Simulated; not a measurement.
# CrBr2 under changes of volume

One of the cells (29.557 Å³/atom); the others are scaled copies at fixed shape and fractional positions:

```xyz
3
Lattice="3.7447 -1.8311 0.0000 3.7447 1.8311 0.0000 -0.7268 0.0000 6.4659" Properties=species:S:1:pos:R:3 pbc="T T T"
Br    2.0956    0.0000    4.9579
Br    4.6669    0.0000    1.5080
Cr    0.0000    0.0000    0.0000
```

The cell is a database's computed one.

```yaml
Program: an electronic-structure code
Functional: BLYP
Dispersion: D4
Potentials_or_basis: built-in PAW
Cutoff: "420 eV (not typed: the program's choice for these potentials)"
k_mesh: 8 × 8 × 4
Occupations: fermi-dirac, width 0.05 eV
Spin: collinear spin, ferromagnetic start
Starting_moments: "[0.0, 0.0, 3.0] μB"
```

```csv
volume (Å³/atom),energy over the lowest point (meV/atom),pressure (GPa),largest force (eV/Å)
27.783,?,?,?
28.374,8.81,0.6,0.425
28.966,7.61,0.2,0.320
29.557,4.12,1.9,0.578
30.148,0.00,-0.5,0.213
30.739,5.76,-2.3,0.129
31.330,15.49,-2.9,0.260
```

Q: What does the run at 27.783 Å³/atom give?

A: Energy over the lowest point 12.65 meV/atom; pressure 1.5 GPa; largest force 0.594 eV/Å.

The energies don't lie on one smooth curve, so no fit is given. The run at 30.148 Å³/atom lies farthest off, from a change of basis, grid or state.

Energies are extrapolated to zero smearing.

Caveats: the PAW data sets come from PBE, with cores solved anew for the run's functional, which leaves a small shift of forces and pressure.

Cost: 7 timed runs behind this (BLYP+D4 single point; inputs of 3 atoms) took 5.9 to 7.6 s of wall time each (median 7 s), on 2 threads of Intel Xeon Platinum 8581C (Emerald Rapids). Launch command: `dft run input.yaml --threads 2 --pin off --max-ram 5120MiB --backend cpu --events-out ev --progress --plain --runs-dir out`. The hosts were shared, so the times are rough. The program was a development build.
